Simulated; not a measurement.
# NaHF₂: 30 steps of 0.5 fs from 500 K

These are results of DFT, PBE, all-electron LAPW, scalar-relativistic, not measurements.

Command: `dft run input.yaml --threads 2 --pin off --max-ram 6144MiB --backend cpu --events-out ev --progress --plain --runs-dir out` The run took 12 min on 2 threads of Intel(R) Xeon(R) 6975P-C (Granite Rapids), with other jobs on the host, peak memory 1.1 GiB.

```yaml
crystal:
  lattice:
    - [1.737, 1.0028574176, 4.5833333333]
    - [-1.737, 1.0028574176, 4.5833333333]
    - [0.0, -2.0057148352, 4.5833333333]
  atoms:
    - { symbol: Na, position: [0.0, 0.0, 0.0] }
    - { symbol: H, position: [0.5, 0.5, 0.5] }
    - { symbol: F, position: [0.4176, 0.4176, 0.4176] }
    - { symbol: F, position: [0.5824, 0.5824, 0.5824] }
kpoints:
  mp_grid: { grid: [6, 6, 6] }
scf:
  occupations: { method: fermi_dirac, width: 0.08 }
hamiltonian:
  xc: pbe
  pseudopotentials: { kind: all_electron, lapw: { basis_error: 0.001 } }
output:
  forces: true
  stress: true
md:
  timestep: 0.5
  n_steps: 30
  ensemble: nve
  temperature: 500
  initial_velocities: maxwell_boltzmann
  seed: 487367
```

The geometry is COD entry 1541847, unchecked; take it as a test cell.

Each frame lists Cartesian positions (Å) and forces (eV/Å). Free energies count from the first step, -9876.9680 eV.

Step 0 (t = 0.0 fs): E = 0.0 meV, T = 500 K, conserved energy 0.0 meV

```
Na    0.0000    0.0000    0.0000     0.000   0.000   0.000
H     0.0000    0.0000    6.8750     0.000   0.000   0.000
F     0.0000    0.0000    5.7420     0.000   0.000  -0.296
F     0.0000    0.0000    8.0080     0.000   0.000   0.296
```

Step 1 (t = 0.5 fs): E = +0.1 meV, T = 500 K, conserved energy 0.0 meV

```
Na    0.0034   -0.0004   -0.0005    -0.015   0.002   0.028
H     0.0042    0.0083    6.8849    -0.030  -0.040  -0.102
F    -0.0015    0.0024    5.7408     0.021   0.015  -0.224
F    -0.0029   -0.0024    8.0093     0.023   0.022   0.297
```

Step 2 (t = 1.0 fs): E = +1.9 meV, T = 495 K, conserved energy 0.0 meV

```
Na    0.0068   -0.0007   -0.0009    -0.030   0.004   0.056
H     0.0084    0.0164    6.8945    -0.060  -0.079  -0.197
F    -0.0029    0.0047    5.7395     0.043   0.031  -0.158
F    -0.0058   -0.0048    8.0106     0.047   0.044   0.299
```

Step 3 (t = 1.5 fs): E = +5.1 meV, T = 487 K, conserved energy 0.0 meV

```
Na    0.0103   -0.0011   -0.0014    -0.045   0.006   0.082
H     0.0124    0.0244    6.9037    -0.089  -0.117  -0.285
F    -0.0044    0.0071    5.7382     0.065   0.045  -0.100
F    -0.0087   -0.0071    8.0119     0.070   0.066   0.302
```

Step 4 (t = 2.0 fs): E = +9.4 meV, T = 476 K, conserved energy +0.1 meV

```
Na    0.0137   -0.0014   -0.0018    -0.061   0.007   0.107
H     0.0163    0.0321    6.9122    -0.117  -0.153  -0.363
F    -0.0058    0.0095    5.7369     0.086   0.059  -0.048
F    -0.0116   -0.0095    8.0133     0.093   0.087   0.304
```

Step 5 (t = 2.5 fs): E = +14.4 meV, T = 463 K, conserved energy +0.1 meV

```
Na    0.0171   -0.0018   -0.0023    -0.078   0.009   0.129
H     0.0198    0.0394    6.9198    -0.143  -0.188  -0.430
F    -0.0072    0.0119    5.7357     0.106   0.072   0.000
F    -0.0145   -0.0118    8.0147     0.115   0.107   0.302
```

Step 6 (t = 3.0 fs): E = +19.9 meV, T = 449 K, conserved energy +0.1 meV

```
Na    0.0205   -0.0021   -0.0027    -0.095   0.010   0.148
H     0.0230    0.0463    6.9264    -0.168  -0.220  -0.485
F    -0.0086    0.0143    5.7344     0.126   0.083   0.045
F    -0.0174   -0.0142    8.0162     0.136   0.126   0.293
```

Step 7 (t = 3.5 fs): E = +25.4 meV, T = 435 K, conserved energy +0.1 meV

```
Na    0.0239   -0.0025   -0.0031    -0.112   0.011   0.164
H     0.0258    0.0527    6.9318    -0.190  -0.250  -0.525
F    -0.0100    0.0167    5.7331     0.145   0.093   0.087
F    -0.0202   -0.0165    8.0177     0.157   0.145   0.275
```

Step 8 (t = 4.0 fs): E = +30.6 meV, T = 421 K, conserved energy +0.1 meV

```
Na    0.0272   -0.0028   -0.0035    -0.129   0.013   0.176
H     0.0281    0.0584    6.9360    -0.211  -0.277  -0.551
F    -0.0114    0.0191    5.7318     0.163   0.101   0.128
F    -0.0230   -0.0188    8.0192     0.178   0.163   0.247
```

Step 9 (t = 4.5 fs): E = +35.4 meV, T = 409 K, conserved energy +0.2 meV

```
Na    0.0306   -0.0032   -0.0039    -0.147   0.014   0.185
H     0.0300    0.0635    6.9388    -0.230  -0.302  -0.562
F    -0.0128    0.0216    5.7305     0.180   0.108   0.169
F    -0.0258   -0.0211    8.0208     0.198   0.181   0.208
```

Step 10 (t = 5.0 fs): E = +39.4 meV, T = 399 K, conserved energy +0.2 meV

```
Na    0.0339   -0.0035   -0.0042    -0.166   0.014   0.190
H     0.0312    0.0679    6.9403    -0.247  -0.325  -0.558
F    -0.0141    0.0240    5.7293     0.195   0.112   0.210
F    -0.0286   -0.0233    8.0224     0.218   0.198   0.157
```

Step 11 (t = 5.5 fs): E = +42.7 meV, T = 390 K, conserved energy +0.2 meV

```
Na    0.0373   -0.0039   -0.0046    -0.185   0.015   0.192
H     0.0319    0.0715    6.9405    -0.262  -0.345  -0.541
F    -0.0154    0.0265    5.7281     0.210   0.115   0.252
F    -0.0314   -0.0256    8.0240     0.237   0.215   0.097
```

Step 12 (t = 6.0 fs): E = +45.2 meV, T = 384 K, conserved energy +0.2 meV

```
Na    0.0406   -0.0042   -0.0049    -0.204   0.015   0.191
H     0.0320    0.0742    6.9394    -0.275  -0.362  -0.513
F    -0.0167    0.0289    5.7269     0.223   0.116   0.294
F    -0.0341   -0.0278    8.0256     0.256   0.231   0.028
```

Step 13 (t = 6.5 fs): E = +46.9 meV, T = 379 K, conserved energy +0.2 meV

```
Na    0.0439   -0.0046   -0.0052    -0.224   0.015   0.186
H     0.0314    0.0761    6.9370    -0.284  -0.375  -0.476
F    -0.0180    0.0314    5.7257     0.235   0.114   0.336
F    -0.0368   -0.0300    8.0272     0.273   0.246  -0.046
```

Step 14 (t = 7.0 fs): E = +48.0 meV, T = 376 K, conserved energy +0.1 meV

```
Na    0.0471   -0.0049   -0.0054    -0.244   0.015   0.178
H     0.0301    0.0771    6.9335    -0.291  -0.385  -0.432
F    -0.0192    0.0339    5.7246     0.246   0.110   0.378
F    -0.0394   -0.0321    8.0288     0.289   0.259  -0.124
```

Step 15 (t = 7.5 fs): E = +48.5 meV, T = 375 K, conserved energy +0.1 meV

```
Na    0.0504   -0.0052   -0.0057    -0.264   0.015   0.167
H     0.0281    0.0772    6.9290    -0.294  -0.389  -0.384
F    -0.0204    0.0365    5.7236     0.254   0.104   0.419
F    -0.0421   -0.0342    8.0304     0.303   0.271  -0.202
```

Step 16 (t = 8.0 fs): E = +48.6 meV, T = 375 K, conserved energy +0.1 meV

```
Na    0.0536   -0.0056   -0.0059    -0.285   0.015   0.155
H     0.0255    0.0764    6.9236    -0.293  -0.389  -0.334
F    -0.0216    0.0390    5.7226     0.262   0.095   0.459
F    -0.0446   -0.0363    8.0320     0.316   0.280  -0.279
```

Step 17 (t = 8.5 fs): E = +48.4 meV, T = 375 K, conserved energy +0.1 meV

```
Na    0.0568   -0.0059   -0.0062    -0.306   0.014   0.140
H     0.0221    0.0746    6.9173    -0.287  -0.383  -0.282
F    -0.0227    0.0415    5.7216     0.267   0.083   0.495
F    -0.0472   -0.0384    8.0336     0.327   0.286  -0.353
```

Step 18 (t = 9.0 fs): E = +48.1 meV, T = 376 K, conserved energy +0.1 meV

```
Na    0.0599   -0.0062   -0.0064    -0.327   0.013   0.123
H     0.0180    0.0719    6.9104    -0.277  -0.371  -0.231
F    -0.0238    0.0441    5.7208     0.270   0.068   0.529
F    -0.0497   -0.0404    8.0351     0.335   0.289  -0.421
```

Step 19 (t = 9.5 fs): E = +47.7 meV, T = 377 K, conserved energy +0.1 meV

```
Na    0.0630   -0.0066   -0.0066    -0.349   0.012   0.105
H     0.0133    0.0683    6.9030    -0.263  -0.353  -0.180
F    -0.0249    0.0467    5.7199     0.271   0.051   0.558
F    -0.0521   -0.0423    8.0365     0.341   0.290  -0.483
```

Step 20 (t = 10.0 fs): E = +47.4 meV, T = 378 K, conserved energy +0.1 meV

```
Na    0.0661   -0.0069   -0.0067    -0.371   0.011   0.086
H     0.0080    0.0639    6.8951    -0.245  -0.330  -0.129
F    -0.0259    0.0492    5.7192     0.271   0.031   0.581
F    -0.0546   -0.0443    8.0379     0.345   0.288  -0.538
```

Step 21 (t = 10.5 fs): E = +47.4 meV, T = 378 K, conserved energy +0.1 meV

```
Na    0.0692   -0.0072   -0.0069    -0.393   0.009   0.066
H     0.0020    0.0587    6.8869    -0.222  -0.301  -0.079
F    -0.0269    0.0518    5.7185     0.268   0.009   0.599
F    -0.0569   -0.0462    8.0392     0.347   0.282  -0.587
```

Step 22 (t = 11.0 fs): E = +47.8 meV, T = 377 K, conserved energy +0.1 meV

```
Na    0.0722   -0.0076   -0.0071    -0.415   0.007   0.046
H    -0.0045    0.0527    6.8785    -0.196  -0.267  -0.029
F    -0.0278    0.0544    5.7179     0.264  -0.015   0.611
F    -0.0592   -0.0480    8.0404     0.347   0.275  -0.628
```

Step 23 (t = 11.5 fs): E = +48.8 meV, T = 374 K, conserved energy +0.1 meV

```
Na    0.0751   -0.0079   -0.0072    -0.437   0.006   0.026
H    -0.0114    0.0462    6.8700    -0.166  -0.229   0.020
F    -0.0288    0.0570    5.7174     0.258  -0.042   0.617
F    -0.0615   -0.0498    8.0416     0.345   0.265  -0.664
```

Step 24 (t = 12.0 fs): E = +50.5 meV, T = 370 K, conserved energy +0.1 meV

```
Na    0.0780   -0.0082   -0.0074    -0.459   0.004   0.006
H    -0.0187    0.0390    6.8616    -0.134  -0.188   0.070
F    -0.0297    0.0595    5.7170     0.250  -0.069   0.616
F    -0.0638   -0.0516    8.0427     0.342   0.254  -0.693
```

Step 25 (t = 12.5 fs):

```
Na    0.0809   -0.0086   -0.0076
H    -0.0264    0.0315    6.8533
F    -0.0305    0.0621    5.7166
F    -0.0660   -0.0534    8.0437
```

Step 26 (t = 13.0 fs): E = +56.4 meV, T = 355 K, conserved energy +0.1 meV

```
Na    0.0837   -0.0089   -0.0077    -0.503  -0.001  -0.031
H    -0.0343    0.0235    6.8454    -0.064  -0.099   0.168
F    -0.0313    0.0646    5.7163     0.233  -0.128   0.599
F    -0.0681   -0.0551    8.0446     0.334   0.228  -0.736
```

Step 27 (t = 13.5 fs): E = +60.6 meV, T = 344 K, conserved energy +0.1 meV

```
Na    0.0865   -0.0092   -0.0079    -0.525  -0.003  -0.048
H    -0.0423    0.0154    6.8378    -0.028  -0.053   0.215
F    -0.0321    0.0672    5.7161     0.224  -0.158   0.584
F    -0.0702   -0.0568    8.0454     0.329   0.213  -0.751
```

Step 28 (t = 14.0 fs): E = +65.6 meV, T = 331 K, conserved energy +0.1 meV

```
Na    0.0892   -0.0095   -0.0080    -0.547  -0.005  -0.064
H    -0.0504    0.0071    6.8307     0.009  -0.007   0.260
F    -0.0329    0.0697    5.7160     0.214  -0.187   0.567
F    -0.0723   -0.0585    8.0461     0.324   0.199  -0.763
```

Step 29 (t = 14.5 fs): E = +71.4 meV, T = 316 K, conserved energy +0.1 meV

```
Na    0.0918   -0.0099   -0.0082    -0.569  -0.008  -0.077
H    -0.0585   -0.0012    6.8243     0.045   0.039   0.302
F    -0.0337    0.0722    5.7160     0.205  -0.216   0.548
F    -0.0743   -0.0602    8.0467     0.319   0.185  -0.774
```

Step 30 (t = 15.0 fs): E = +77.7 meV, T = 300 K, conserved energy +0.1 meV

```
Na    0.0944   -0.0102   -0.0084    -0.590  -0.010  -0.089
H    -0.0665   -0.0094    6.8186     0.080   0.084   0.340
F    -0.0344    0.0746    5.7160     0.195  -0.245   0.531
F    -0.0763   -0.0618    8.0472     0.315   0.171  -0.782
```

Task: Give the energy and forces of step 25.

Result: E = +53.0 meV, T = 363 K, conserved energy +0.1 meV
```
Na    0.0809   -0.0086   -0.0076    -0.481   0.002  -0.013
H    -0.0264    0.0315    6.8533    -0.100  -0.144   0.119
F    -0.0305    0.0621    5.7166     0.242  -0.098   0.610
F    -0.0660   -0.0534    8.0437     0.339   0.241  -0.716
```

Task: What is the mean temperature over the last 16 frames?

Result: 360 K; so short a run of so small a cell isn't equilibrated.
